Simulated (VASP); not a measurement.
Crystal: AgAu.

```
Au Ag
1.0
     1.45759    0.84154    4.73064
    -1.45759    0.84154    4.73064
     0.00000   -1.68308    4.73064
Au Ag
1 1
Direct
  0.50000 0.50000 0.50000
  0.00000 0.00000 0.00000
```

The cell comes from a database or a generator and needn't be the stable form of this composition.

```yaml
Program: VASP 6.6.1
Task: relaxation of cell and atoms
Functional: LDA
Potentials_or_basis: VASP PAW LDA potentials, release 64 (Au, Ag)
Cutoff: 600 eV
k_mesh: 10 × 10 × 10
Occupations: fermi-dirac, width 0.05 eV
Spin: no spin polarisation
```

At the start: pressure -8.7 GPa; volume 17.41 Å³/atom.

Where does the relaxation end?

Over 5 steps the energy falls by 31.3 meV/atom and the volume is 16.33 Å³/atom (-6.2 %); space group R-3m (No. 166, to 0.05 Å).

Step by step:
```
step  energy change (eV)  largest force (eV/Å)  pressure (GPa)  volume (Å³)
   1              0.0000                0.0000           -8.70        34.82
   2              0.0441                0.0000           15.50        30.27
   3             -0.0626                0.0000           -0.17        32.70
   4             -0.0626                0.0000            0.02        32.66
   5             -0.0627                0.0000            0.03        32.66
```

Final structure:
```
Au Ag
1.0
     1.42811    0.82452    4.62334
    -1.42811    0.82452    4.62334
     0.00000   -1.64904    4.62334
Au Ag
1 1
Direct
  0.50000 0.50000 0.50000
  0.00000 0.00000 0.00000
```

Time and hardware: the LDA cell relaxation behind this (2 atoms in its input) needed 7.7 min of wall time on one MPI rank of Intel Xeon Platinum 8488C (Sapphire Rapids). Command: `mpirun -np 1 vasp_std > vasp.out`. The host was shared, so the time is rough.
